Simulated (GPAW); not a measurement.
Set up this calculation in GPAW 26.7.0, as an ASE script.

| Item | Value |
| --- | --- |
| Task | relaxation of cell and atoms |
| Functional | BLYP |
| Dispersion | D4 |
| Potentials or basis | PAW data sets generated in the run's folder for this functional |
| Cutoff | 800 eV |
| Basis | pw |
| k mesh | 10 × 10 × 10 |
| Occupations | fermi-dirac, width 0.05 eV |
| Spin | no spin polarisation |
| Eigensolver | davidson |
| Maxiter | 150 |
| Optimizer | FIRE |
| Fmax | 0.01 eV/Å |
| Max steps | 60 |
| Convergence | density=1e-05 forces=0.0001 |

The structure of ZrC lies in ZrC.xyz:

```xyz
2
Lattice="0.0000000000 2.3650000000 2.3650000000 2.3650000000 0.0000000000 2.3650000000 2.3650000000 2.3650000000 0.0000000000" Properties=species:S:1:pos:R:3 pbc="T T T"
Zr     2.3650000000      2.3650000000      2.3650000000
C      0.0000000000      0.0000000000      0.0000000000
```

One way to write it, as run:

run.py

```python
from ase.calculators.mixing import SumCalculator
from ase.filters import FrechetCellFilter
from ase.io import read, write
from ase.optimize import FIRE
from dftd4.ase import DFTD4
from gpaw import GPAW, PW, setup_paths

setup_paths.insert(0, '.')

atoms = read('ZrC.xyz')

calc = GPAW(mode=PW(800),
            xc='BLYP',
            kpts={'size': (10, 10, 10), 'gamma': True},
            occupations={'name': 'fermi-dirac', 'width': 0.05},
            nbands=18,
            convergence={'density': 1e-05, 'forces': 0.0001},
            eigensolver='davidson',
            maxiter=150,
            txt='gpaw.txt')
atoms.calc = SumCalculator([calc, DFTD4(method='blyp')])
opt = FIRE(FrechetCellFilter(atoms), trajectory='relax.traj', logfile='-')
done = opt.run(fmax=0.01, steps=60)
calc.write('gs.gpw')
write('result.traj', atoms)
print('Converged:', done)
print('Cell:', atoms.cell.cellpar().round(4))
print('Volume:', round(atoms.get_volume(), 4))
print(atoms.get_scaled_positions().round(5))
```

Potentials or basis: PAW data sets generated in the run's folder for this functional, pw.

Command:

```bash
$ gpaw-setup -f BLYP C Zr
$ OMP_NUM_THREADS=1 python run.py
```

Results of the run:

```
Relaxed volume                         : 13.01 Å³/atom
Relaxed cell                           : a = 3.326 Å, b = 3.326 Å, c = 3.326 Å, α = 60.00°, β = 60.00°, γ = 60.00°
Space group after relaxing (to 0.05 Å) : Fm-3m (No. 225)
Energy gained by relaxing              : 2.4 meV/atom
Ionic steps                            : 10
Pressure after relaxing                : -0.1 GPa
Band gap on the k mesh                 : none (metal or under the smearing width)
Dispersion energy per atom             : -0.464 eV
```

Caveat: the real-space grid changes only in steps as the cell moves; pairwise dispersion overbinds metals, which lowers pressure and volume.

Run time: 5.7 min on 1 thread of Arm Neoverse V2, on a shared host, peak memory 0.4 GiB.
